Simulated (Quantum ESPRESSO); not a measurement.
## MnCuO2 (Crednerite) under changes of volume

One of the cells (11.378 Å³/atom); the others are scaled copies at fixed shape and fractional positions:

```
CELL_PARAMETERS angstrom
2.76500 -1.44200 0.00000
2.76500 1.44200 0.00000
-1.48671 0.00000 5.70755
ATOMIC_POSITIONS crystal
Cu 0.50000 0.50000 0.50000
Mn 0.00000 0.00000 0.00000
O 0.58400 0.58400 0.85700
O 0.41600 0.41600 0.14300
```

| Item | Value |
| --- | --- |
| Program | Quantum ESPRESSO 7.5 |
| Functional | PBEsol |
| Potentials or basis | GBRV 1.5 PBEsol |
| Cutoff | 762 eV |
| Density cutoff | 6095 eV |
| k mesh | 10 × 10 × 5 |
| Occupations | fermi-dirac, width 0.05 eV |
| Spin | collinear spin, ferromagnetic start |
| Starting moments | [0.6, 4.0, 0.0, 0.0] μB |

| volume (Å³/atom) | energy over the lowest point (meV/atom) | pressure (GPa) | moment (μB per cell) |
| --- | --- | --- | --- |
| 10.696 | 131.59 | 27.5 | 3.55 |
| 10.923 | 95.16 | 23.0 | 3.66 |
| 11.151 | 64.89 | 18.6 | 3.74 |
| 11.378 | 40.61 | 14.6 | 3.79 |
| 11.606 | ? | ? | ? |
| 11.834 | 8.59 | 7.3 | 3.85 |
| 12.061 | 0.00 | 4.1 | 3.87 |

What does the run at 11.606 Å³/atom give?

Energy over the lowest point 22.00 meV/atom; pressure 10.8 GPa; moment 3.82 μB per cell.

Worked out: A Birch-Murnaghan fit of order 3 (a polynomial in V^(-2/3)) to the other rows has its minimum at 12.38 Å³/atom, just outside them, with B0 = V·E''(V) = 160 GPa (rough, since the energies scatter) at fixed shape and positions, which overstates the stiffness. It gives 21.98 meV/atom at 11.606 Å³/atom, against the run's 22.00, and -dE/dV = 11.3 GPa, against 10.8. A parabola through the other rows of the moment, of slope 0.143 μB per Å³/atom there, gives 3.84 μB, against the run's 3.82.

Energies are extrapolated to zero smearing.

Caveats: only a ferromagnetic start was run, and an antiferromagnetic order may lie lower in energy.

Cost: 6 timed runs behind this (PBEsol single point; inputs of 4 atoms) needed 5.1 to 6.2 min of wall time each (median 5.8 min), on 2 MPI ranks of Intel Xeon at 2.7 GHz. Launch command: `OMP_NUM_THREADS=1 mpirun -n 2 pw.x -nk 2 -in pw.in > pw.out`. The hosts were shared, so the times are rough.
